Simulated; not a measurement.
Sn₂S₃: what a change does to the field gradients

Base: an entry of the Crystallography Open Database (COD), ions relaxed with PBE at fixed cell.

```
Sn S
1.0
     8.86400    0.00000    0.00000
     0.00000    3.74700    0.00000
     0.00000    0.00000   14.02000
Sn S
8 12
Direct
  0.16629 0.25000 0.94776
  0.83371 0.75000 0.05224
  0.66629 0.25000 0.55224
  0.33371 0.75000 0.44776
  0.49017 0.75000 0.83035
  0.50983 0.25000 0.16965
  0.99017 0.75000 0.66965
  0.00983 0.25000 0.33035
  0.28913 0.25000 0.78567
  0.71087 0.75000 0.21433
  0.78913 0.25000 0.71433
  0.21087 0.75000 0.28567
  0.98060 0.75000 0.89186
  0.01940 0.25000 0.10814
  0.48060 0.75000 0.60814
  0.51940 0.25000 0.39186
  0.34264 0.75000 0.00589
  0.65736 0.25000 0.99411
  0.84264 0.75000 0.49411
  0.15736 0.25000 0.50589
```

Sites (sets of like atoms) are named by element and the number of their first atom in this list.

All values are calculated (DFT, PBE, plane waves and PAW, scalar-relativistic, 420 eV cutoff, Γ-centred 4×9×3 k-points, Fermi–Dirac smearing 0.02 eV), not measured.

Q: Variant: z stretched by 1 %, ions relaxed. What happens to the gradients (10²¹ V/m²)?

A: 

```tsv
site	atoms	V_zz base	η base	V_zz variant	η variant
Sn1	1, 2, 3, 4	-2.77	0.73	-2.57	0.77
Sn5	5, 6, 7, 8	-12.22	0.73	-12.59	0.70
S9	9, 10, 11, 12	5.27	0.05	5.29	0.08
S13	13, 14, 15, 16	-3.75	0.31	-3.80	0.23
S17	17, 18, 19, 20	-5.61	0.90	-5.40	0.89
```

The largest change of V_zz is on Sn5, from -12.22 to -12.59. In per cent, |V_zz| changes by -7 to +3 on Sn, -4 to +1 on S (all sites that start above 0.5).

Without spin–orbit coupling (the program notes it for Sn) the gradients can shift by some per cent, and by up to a factor of two, as the program warns.

Of two timed runs behind this (inputs of 20 atoms), the shorter took 1.7 min of wall time and the longer 2.9 min, on 4 threads of Arm Neoverse V1. Launch command: `dft run input.yaml --threads 4 --pin off --max-ram 8192MiB --backend cpu --events-out ev --progress --plain --runs-dir out`. The hosts were shared, so the times are rough. The program was a development build.
